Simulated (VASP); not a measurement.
# GaAs in VASP: how settings move the PBE single point

The PBE single point of the published phase of GaAs, under +2.6 % strain along z alone is repeated with altered inputs. Which of them can be trusted?

The runs shown are made with VASP 6.6.1. PAW datasets, plane waves. The values are computed, spin-unpolarised (in the reference), and not measurements.

## (1) The system as given

The cell comes from an earlier relaxation with r2SCAN in another program, then strained, with the atoms relaxed again. Some of the altered inputs switch spin polarisation on.

It is tetragonal, I-4m2 (No. 119); conventional cell a = 4.007 Å, c = 5.815 Å, 23.34 Å³ an atom. Around Ga lie 4 As at 2.48 Å; around As lie 4 Ga at 2.48 Å.

As a file:

```
CELL_PARAMETERS angstrom
0.00000 2.83308 2.90731
2.83308 0.00000 2.90731
2.83308 2.83308 0.00000
ATOMIC_POSITIONS crystal
Ga 0.00000 0.00000 0.00000
As 0.25000 0.25000 0.25000
```

## (2) The reference run

Input file INCAR:

```
ENCUT = 520.000000
SIGMA = 0.020000
EDIFF = 1.00e-07
GGA = PE
PREC = Accurate
IBRION = -1
ISIF = 2
ISMEAR = -1
NBANDS = 16
NELM = 120
NSW = 0
LASPH = .TRUE.
LCHARG = .FALSE.
LWAVE = .FALSE.
LREAL = .FALSE.
```

Input file KPOINTS:

```
KPOINTS created by Atomic Simulation Environment
0
Gamma
8 8 8
0 0 0
```

Input file POSCAR:

```
Ga As
 1.0000000000000000
     0.0000000000000000    2.8330831925000002    2.9073099721000002
     2.8330831925000002    0.0000000000000000    2.9073099721000002
     2.8330831925000002    2.8330831925000002    0.0000000000000000
 Ga  As
   1   1
Cartesian
  0.0000000000000000  0.0000000000000000  0.0000000000000000
  1.4165415962500001  1.4165415962500001  1.4536549860500001
```

A file KPOINTS_OPT adds named points for the levels; it doesn't enter the self-consistent loop.

Potentials: the recommended PBE PAW datasets, 18 valence electrons.

The run is started by

```console
$ mpirun -np 1 vasp_std
```

The closing lines of the self-consistent loop in OSZICAR:

```text
DAV:  12    -0.826434821366E+01   -0.30948E-06   -0.12132E-06  2416   0.147E-02    0.148E-03
DAV:  13    -0.826434859366E+01   -0.38000E-06   -0.55390E-07  2352   0.532E-03    0.645E-04
DAV:  14    -0.826434858479E+01    0.88676E-08   -0.10200E-08  1816   0.106E-03
   1 F= -.82643486E+01 E0= -.82643458E+01  d E =-.552469E-05
```

Run time: 57 s. Hardware: 1 MPI rank of Intel Xeon Platinum 8488C, shared host; peak memory 0.22 GiB.

Values of the reference: energy (σ→0) -8.2643 eV, pressure 1.14 GPa, gap on the mesh 0.22 eV.

## (3) Variant 1

Input file INCAR:

```
ENCUT = 520.000000
SIGMA = 0.020000
GGA = PE
PREC = Accurate
IBRION = -1
ISIF = 2
ISMEAR = -1
NBANDS = 16
NSW = 0
LASPH = .TRUE.
LCHARG = .FALSE.
LWAVE = .FALSE.
LREAL = .FALSE.
EDIFF = 1e-05
NELM = 70
```

KPOINTS is that of step 2.

POSCAR is that of step 2.

The run is started by

```console
$ mpirun -np 1 vasp_std
```

Printed to the terminal (iteration lines stand in OSZICAR):

```text
POSCAR found type information on POSCAR GaAs
 POSCAR found :  2 types and       2 ions
 LDA part: xc-table for (Slater+PW92), standard interpolation
 POSCAR, INCAR and KPOINTS ok, starting setup
 FFT: planning ... GRIDC
 FFT: planning ... GRID_SOFT
 FFT: planning ... GRID
 WAVECAR not read
 entering main loop
```

OSZICAR:

```text
N       E                     dE             d eps       ncg     rms          rms(c)
DAV:   1     0.828064953120E+02    0.82806E+02   -0.89708E+03  1928   0.153E+03
DAV:   2    -0.184037429027E+01   -0.84647E+02   -0.80845E+02  2152   0.303E+02
DAV:   3    -0.831730607983E+01   -0.64769E+01   -0.64572E+01  2320   0.655E+01
DAV:   4    -0.841713222990E+01   -0.99826E-01   -0.99814E-01  2336   0.911E+00
DAV:   5    -0.841858118648E+01   -0.14490E-02   -0.14489E-02  2400   0.999E-01    0.281E+00
DAV:   6    -0.828086279737E+01    0.13772E+00   -0.21174E-01  2912   0.767E+00    0.169E+00
DAV:   7    -0.826295641435E+01    0.17906E-01   -0.59946E-02  2336   0.172E+00    0.557E-01
DAV:   8    -0.826382625824E+01   -0.86984E-03   -0.99848E-03  2296   0.112E+00    0.994E-02
DAV:   9    -0.826422840239E+01   -0.40214E-03   -0.93359E-04  2408   0.368E-01    0.519E-02
DAV:  10    -0.826429540963E+01   -0.67007E-04   -0.69731E-05  2544   0.805E-02    0.281E-02
DAV:  11    -0.826434791153E+01   -0.52502E-04   -0.74750E-05  2168   0.640E-02    0.342E-03
DAV:  12    -0.826434820635E+01   -0.29482E-06   -0.11235E-06  1840   0.148E-02
   1 F= -.82643482E+01 E0= -.82643454E+01  d E =-.553373E-05
```

Parts of OUTCAR:

```text
k-points           NKPTS =     59   k-points in BZ     NKDIM =     59   number of bands    NBANDS=     16

   NELECT =      18.0000    total number of electrons

   dimension x,y,z NGX =    30 NGY =   30 NGZ =   30
   dimension x,y,z NGXF=    60 NGYF=   60 NGZF=   60

  energy-cutoff  :      520.00
  volume of cell :       46.67
      direct lattice vectors                 reciprocal lattice vectors
     0.000000000  2.833083193  2.907309972    -0.176486169  0.176486169  0.171980286
     2.833083193  0.000000000  2.907309972     0.176486169 -0.176486169  0.171980286
     2.833083193  2.833083193  0.000000000     0.176486169  0.176486169 -0.171980286

 k-points in reciprocal lattice and weights: KPOINTS created by Atomic Simulation Env
   0.00000000  0.00000000  0.00000000       0.002
   0.12500000  0.00000000  0.00000000       0.016
   0.25000000  0.00000000  0.00000000       0.016
   0.37500000  0.00000000  0.00000000       0.016
   0.50000000  0.00000000  0.00000000       0.008
   0.12500000  0.12500000  0.00000000       0.004
   0.25000000  0.12500000  0.00000000       0.016
   0.37500000  0.12500000  0.00000000       0.016
[... 51 more k-points ...]

 E-fermi :   3.8016

 k-point     1 :       0.0000    0.0000    0.0000
  band No.  band energies     occupation
      1     -11.1255      2.00000
      2     -11.1190      2.00000
      3     -11.1190      2.00000
      4     -11.0521      2.00000
      5     -11.0477      2.00000
      6      -8.8625      2.00000
      7       3.5328      2.00000
      8       3.6834      1.99461
      9       3.6834      1.99461
     10       3.9060      0.01078
     11       7.3333      0.00000
     12       7.3333      0.00000
     13       7.4039      0.00000
     14      11.1212      0.00000
     15      13.4132      0.00000
     16      13.9217      0.00000

 k-point     2 :       0.1250    0.0000    0.0000
  band No.  band energies     occupation
      1     -11.1331      2.00000
      2     -11.1196      2.00000
      3     -11.1159      2.00000
      4     -11.0524      2.00000
      5     -11.0477      2.00000
      6      -8.6886      2.00000
      7       1.6492      2.00000
      8       3.3498      2.00000
      9       3.4694      2.00000
     10       5.0683      0.00000
     11       7.6470      0.00000
     12       7.6718      0.00000
     13       7.8242      0.00000
     14      12.0318      0.00000
     15      12.6686      0.00000
     16      13.0276      0.00000

 k-point     3 :       0.2500    0.0000    0.0000
  band No.  band energies     occupation
      1     -11.1581      2.00000
      2     -11.1131      2.00000
      3     -11.1091      2.00000
      4     -11.0523      2.00000
      5     -11.0468      2.00000
      6      -8.2036      2.00000
      7      -0.4436      2.00000
      8       2.9065      2.00000
      9       3.0667      2.00000
     10       4.9724      0.00000
     11       8.1651      0.00000
     12       8.2171      0.00000
     13       9.4388      0.00000
     14      12.4077      0.00000
     15      12.6785      0.00000
     16      12.6874      0.00000

[... the tables of k-points 4 to 59 left out ...]

  Total        0.4809999      0.4809999      0.0193999      0.0000000     -0.0000000      0.0000000
  in kB       16.5126058     16.5126058      0.6659935      0.0000000     -0.0000000      0.0000000
  external PRESSURE =      11.2304017 kB  Pullay stress =       0.0000000 kB

 POSITION                                       TOTAL-FORCE (eV/Angst)
 -----------------------------------------------------------------------------------
      0.00000      0.00000      0.00000         0.000000      0.000000      0.000000
      1.41654      1.41654      1.45365        -0.000000     -0.000000     -0.000000
 -----------------------------------------------------------------------------------
    total drift:                                0.000002      0.000002      0.000000

  FREE ENERGIE OF THE ION-ELECTRON SYSTEM (eV)
  ---------------------------------------------------
  free  energy   TOTEN  =        -8.2643482064 eV

  energy  without entropy=       -8.2643426726  energy(sigma->0) =       -8.26434544
```

Wall time 37 s (1 MPI rank of Intel Xeon Platinum 8488C, shared host); peak memory 0.2 GiB.

Changed: EDIFF = 1e-05, NELM = 70. VASP runs to the end. Against the reference the energy moves by less than 0.1 meV/atom.

## (4) Variant 2

Input file INCAR:

```
ENCUT = 520.000000
SIGMA = 0.020000
EDIFF = 1.00e-07
GGA = PE
IBRION = -1
ISIF = 2
ISMEAR = -1
NBANDS = 16
NSW = 0
LASPH = .TRUE.
LCHARG = .FALSE.
LWAVE = .FALSE.
LREAL = .FALSE.
PREC = Low
NELM = 63
```

KPOINTS is that of step 2.

POSCAR is that of step 2.

The run is started by

```console
$ mpirun -np 1 vasp_std
```

Standard output, without the iteration lines:

```text
POSCAR found type information on POSCAR GaAs
 POSCAR found :  2 types and       2 ions
 LDA part: xc-table for (Slater+PW92), standard interpolation
 POSCAR, INCAR and KPOINTS ok, starting setup
 FFT: planning ... GRIDC
 FFT: planning ... GRID_SOFT
 FFT: planning ... GRID
 WAVECAR not read
 entering main loop
```

OSZICAR:

```text
N       E                     dE             d eps       ncg     rms          rms(c)
DAV:   1     0.828039497030E+02    0.82804E+02   -0.89708E+03  1928   0.153E+03
DAV:   2    -0.184390871340E+01   -0.84648E+02   -0.80845E+02  2152   0.303E+02
DAV:   3    -0.832066322296E+01   -0.64768E+01   -0.64570E+01  2320   0.655E+01
DAV:   4    -0.842048611060E+01   -0.99823E-01   -0.99811E-01  2336   0.911E+00
DAV:   5    -0.842193525650E+01   -0.14491E-02   -0.14491E-02  2400   0.999E-01    0.281E+00
DAV:   6    -0.828534010925E+01    0.13660E+00   -0.21160E-01  2912   0.767E+00    0.169E+00
DAV:   7    -0.826737973885E+01    0.17960E-01   -0.60025E-02  2336   0.172E+00    0.556E-01
DAV:   8    -0.826823802643E+01   -0.85829E-03   -0.99972E-03  2296   0.112E+00    0.998E-02
DAV:   9    -0.826863985793E+01   -0.40183E-03   -0.93225E-04  2408   0.367E-01    0.518E-02
DAV:  10    -0.826870686357E+01   -0.67006E-04   -0.69754E-05  2592   0.806E-02    0.281E-02
DAV:  11    -0.826875919446E+01   -0.52331E-04   -0.74530E-05  2168   0.635E-02    0.341E-03
DAV:  12    -0.826875951379E+01   -0.31933E-06   -0.11994E-06  2416   0.146E-02    0.147E-03
DAV:  13    -0.826875991491E+01   -0.40113E-06   -0.54922E-07  2352   0.529E-03    0.643E-04
DAV:  14    -0.826875990823E+01    0.66793E-08   -0.10025E-08  1816   0.106E-03
   1 F= -.82687599E+01 E0= -.82687572E+01  d E =-.543858E-05
```

From OUTCAR:

```text
k-points           NKPTS =     59   k-points in BZ     NKDIM =     59   number of bands    NBANDS=     16

   NELECT =      18.0000    total number of electrons

   dimension x,y,z NGX =    24 NGY =   24 NGZ =   24
   dimension x,y,z NGXF=    24 NGYF=   24 NGZF=   24

  energy-cutoff  :      520.00
  volume of cell :       46.67
      direct lattice vectors                 reciprocal lattice vectors
     0.000000000  2.833083193  2.907309972    -0.176486169  0.176486169  0.171980286
     2.833083193  0.000000000  2.907309972     0.176486169 -0.176486169  0.171980286
     2.833083193  2.833083193  0.000000000     0.176486169  0.176486169 -0.171980286

 k-points in reciprocal lattice and weights: KPOINTS created by Atomic Simulation Env
   0.00000000  0.00000000  0.00000000       0.002
   0.12500000  0.00000000  0.00000000       0.016
   0.25000000  0.00000000  0.00000000       0.016
   0.37500000  0.00000000  0.00000000       0.016
   0.50000000  0.00000000  0.00000000       0.008
   0.12500000  0.12500000  0.00000000       0.004
   0.25000000  0.12500000  0.00000000       0.016
   0.37500000  0.12500000  0.00000000       0.016
[... 51 more k-points ...]

 E-fermi :   3.8030

 k-point     1 :       0.0000    0.0000    0.0000
  band No.  band energies     occupation
      1     -11.1257      2.00000
      2     -11.1193      2.00000
      3     -11.1191      2.00000
      4     -11.0522      2.00000
      5     -11.0479      2.00000
      6      -8.8613      2.00000
      7       3.5337      2.00000
      8       3.6843      1.99474
      9       3.6844      1.99470
     10       3.9078      0.01056
     11       7.3345      0.00000
     12       7.3350      0.00000
     13       7.4053      0.00000
     14      11.1227      0.00000
     15      13.4143      0.00000
     16      13.9228      0.00000

 k-point     2 :       0.1250    0.0000    0.0000
  band No.  band energies     occupation
      1     -11.1333      2.00000
      2     -11.1198      2.00000
      3     -11.1161      2.00000
      4     -11.0525      2.00000
      5     -11.0478      2.00000
      6      -8.6874      2.00000
      7       1.6505      2.00000
      8       3.3508      2.00000
      9       3.4705      2.00000
     10       5.0698      0.00000
     11       7.6483      0.00000
     12       7.6735      0.00000
     13       7.8255      0.00000
     14      12.0334      0.00000
     15      12.6696      0.00000
     16      13.0286      0.00000

 k-point     3 :       0.2500    0.0000    0.0000
  band No.  band energies     occupation
      1     -11.1582      2.00000
      2     -11.1134      2.00000
      3     -11.1094      2.00000
      4     -11.0525      2.00000
      5     -11.0469      2.00000
      6      -8.2024      2.00000
      7      -0.4423      2.00000
      8       2.9075      2.00000
      9       3.0678      2.00000
     10       4.9738      0.00000
     11       8.1665      0.00000
     12       8.2188      0.00000
     13       9.4402      0.00000
     14      12.4090      0.00000
     15      12.6795      0.00000
     16      12.6886      0.00000

[... the tables of k-points 4 to 59 left out ...]

  Total        0.5389841      0.5389841      0.0723849      0.0000000      0.0000000      0.0000000
  in kB       18.5031884     18.5031884      2.4849563      0.0000000      0.0000000      0.0000000
  external PRESSURE =      13.1637777 kB  Pullay stress =       0.0000000 kB

 POSITION                                       TOTAL-FORCE (eV/Angst)
 -----------------------------------------------------------------------------------
      0.00000      0.00000      0.00000         0.000000      0.000000     -0.000000
      1.41654      1.41654      1.45365        -0.000000     -0.000000      0.000000
 -----------------------------------------------------------------------------------
    total drift:                               -0.000031     -0.000031      0.000029

  FREE ENERGIE OF THE ION-ELECTRON SYSTEM (eV)
  ---------------------------------------------------
  free  energy   TOTEN  =        -8.2687599082 eV

  energy  without entropy=       -8.2687544697  energy(sigma->0) =       -8.26875719
```

It took 19 s on 1 MPI rank of Intel Xeon Platinum 8488C, shared host; peak memory 0.15 GiB.

Changed: PREC = Low, NELM = 63. VASP runs to the end. Against the reference the energy moves by -2.2 meV/atom.

## (5) Variant 3

Changes to INCAR since step 2:

```diff
@@ -15 +15,3 @@
 LREAL = .FALSE.
+ALGO = Fast
+ISYM = 3
```

KPOINTS is that of step 2.

POSCAR is that of step 2.

The run is started by

```console
$ mpirun -np 1 vasp_std
```

Standard output, without the iteration lines:

```text
POSCAR found type information on POSCAR GaAs
 POSCAR found :  2 types and       2 ions
 LDA part: xc-table for (Slater+PW92), standard interpolation
 POSCAR, INCAR and KPOINTS ok, starting setup
 FFT: planning ... GRIDC
 FFT: planning ... GRID_SOFT
 FFT: planning ... GRID
 WAVECAR not read
 entering main loop
|                     _     ____    _    _    _____     _                     |
|                    | |   | |_) | | |  | | | |  __    | |                    |
|                    |_|   |  _ <  | |  | | | | |_ |   |_|                    |
|                     _    | |_) | | |__| | | |__| |    _                     |
|                                                                             |
|                                                                             |
|     internal error in CHECK_FULL_KPOINTS: KPOINTS_FULL not properly         |
|     initialised                                                             |
|                                                                             |
|     If you are not a developer, you should not encounter this problem.      |
|     Please submit a bug report.                                             |
|                                                                             |
 -----------------------------------------------------------------------------

1
```

OSZICAR:

```text
N       E                     dE             d eps       ncg     rms          rms(c)
DAV:   1     0.828064953120E+02    0.82806E+02   -0.89708E+03  1928   0.153E+03
DAV:   2    -0.184037429027E+01   -0.84647E+02   -0.80845E+02  2152   0.303E+02
DAV:   3    -0.831730607983E+01   -0.64769E+01   -0.64572E+01  2320   0.655E+01
DAV:   4    -0.841713222990E+01   -0.99826E-01   -0.99814E-01  2336   0.911E+00
DAV:   5    -0.841858118648E+01   -0.14490E-02   -0.14489E-02  2400   0.999E-01
```

Wall time 15 s (1 MPI rank of Intel Xeon Platinum 8488C, shared host); peak memory 0.17 GiB.

Changed: ALGO = Fast, ISYM = 3. VASP stops with an error.

## (6) Variant 4

Changes to INCAR since step 2:

```diff
@@ -9,3 +9,2 @@
 NBANDS = 16
-NELM = 120
 NSW = 0
@@ -15 +14,4 @@
 LREAL = .FALSE.
+NELM = 89
+ISPIN = 2
+MAGMOM = 1.0
```

KPOINTS is that of step 2.

POSCAR is that of step 2.

The run is started by

```console
$ mpirun -np 1 vasp_std
```

Standard output, without the iteration lines:

```text
POSCAR found type information on POSCAR GaAs
 POSCAR found :  2 types and       2 ions
 -----------------------------------------------------------------------------
|                                                                             |
|     EEEEEEE  RRRRRR   RRRRRR   OOOOOOO  RRRRRR      ###     ###     ###     |
|     E        R     R  R     R  O     O  R     R     ###     ###     ###     |
|     E        R     R  R     R  O     O  R     R     ###     ###     ###     |
|     EEEEE    RRRRRR   RRRRRR   O     O  RRRRRR       #       #       #      |
|     E        R   R    R   R    O     O  R   R                               |
|     E        R    R   R    R   O     O  R    R      ###     ###     ###     |
|     EEEEEEE  R     R  R     R  OOOOOOO  R     R     ###     ###     ###     |
|                                                                             |
|     ERROR: You have set 1 value(s) for MAGMOM; however for                  |
|     spin-polarized calculations (ISPIN=2), MAGMOM has to be a list of       |
|     NIONS values. NIONS=2 in your calculation.                              |
|                                                                             |
|       ---->  I REFUSE TO CONTINUE WITH THIS SICK JOB ... BYE!!! <----       |
|                                                                             |
 -----------------------------------------------------------------------------

1
```

It took 0.8 s on 1 MPI rank of Intel Xeon Platinum 8488C, shared host.

Changed: ISPIN = 2, MAGMOM = 1. Nothing is computed: VASP stops while setting up. Its message: «ERROR: You have set 1 value(s) for MAGMOM; however for spin-polarized calculations (ISPIN=2), MAGMOM has to be a list of NIONS values. NIONS=2 in your calculation. ---->  I REFUSE TO CONTINUE WITH THIS SICK JOB ... BYE!!! <----
»

MAGMOM must hold one value for every ion, and it holds fewer.

Fix: give one moment for each atom.

## (7) Side by side

| run | changed | ending | energy change (meV/atom) | pressure (GPa) | gap on the mesh (eV; negative: overlap) | electronic steps | time | usable |
| --- | --- | --- | --- | --- | --- | --- | --- | --- |
| ref. | – | converged | 0 | 1.1 | 0.22 | 14 | 57 s | yes |
| 1 | EDIFF = 1e-05, NELM = 70 | converged | 0.0 | 1.1 | 0.22 | 12 | 37 s | yes |
| 2 | PREC = Low, NELM = 63 | converged | -2.2 | 1.3 | 0.22 | 14 | 19 s | no |
| 3 | ALGO = Fast, ISYM = 3 | crashed | – | – | – | 5 | 15 s | no |
| 4 | ISPIN = 2, MAGMOM = 1 | refused | – | – | – | – | 0.8 s | no |

What this shows: Of 4 altered inputs, 2 gave no result, 1 ended normally on a faulty or unsound input, 1 gave usable results.
